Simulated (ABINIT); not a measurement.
SnSeS: single point with PBE

SnSeS:

```xyz
3
Lattice="3.7602 0.0000 0.0000 -1.8801 3.2564 0.0000 0.0000 0.0000 6.3640" Properties=species:S:1:pos:R:3 pbc="T T T"
Sn    0.0000    2.1710    0.0487
Se    0.0000    0.0000    4.8221
S     1.8801    1.0855    1.4933
```

The cell comes from a database or a generator and needn't be the stable form of this composition.

```
Program             : ABINIT 10.8.3 (patched build)
Task                : single point
Functional          : PBE
Potentials or basis : JTH PAW PBE v2.0
Cutoff              : 599 eV
k mesh              : 8 × 8 × 4
Occupations         : fermi-dirac, width 0.05 eV
Spin                : no spin polarisation
```

```json
{"Pressure": "1.9 GPa", "Largest force": "0.263 eV/Å", "Band gap on the k mesh": "0.99 eV, indirect (least direct gap 1.40 eV)", "Valence electrons inside the program's atomic spheres": "Sn 11.87; Se 3.94; S 3.53"}
```

Forces in eV/Å, atoms in the order of the input:
```
Sn   0.000  0.000  0.032
Se   0.000  0.000 -0.263
S    0.000  0.000  0.231
```

Stress tensor (GPa, compression positive):
```
1.86 0.00 0.00
0.00 1.86 0.00
0.00 0.00 2.09
```

Levels at points of the mesh, in eV from the valence-band top:
```
           k point  band 10  band 11  band 12  band 13  band 14  band 15  band 16  band 17
(0.00, 0.00, 0.00)    -0.94    -0.33    -0.04    -0.04     1.35     3.31     4.91     4.91
(0.50, 0.00, 0.00)    -2.61    -2.53    -0.95    -0.32     1.22     4.10     5.78     5.82
(0.00, 0.00, 0.50)    -0.95    -0.95     0.00     0.00     2.36     3.33     4.75     4.75
(0.50, 0.00, 0.50)    -2.45    -2.02    -0.73    -0.52     0.99     4.41     5.18     6.00
```

It took 44 s on 1 thread of Arm Neoverse V2, on a shared host, peak memory 0.17 GiB.

Caveat: spin-orbit coupling is left out, which moves the levels of the heavy elements; this functional lacks dispersion, which binds the layers, so the pressure and a relaxed spacing across them are unreliable. A k mesh can miss the band edges.
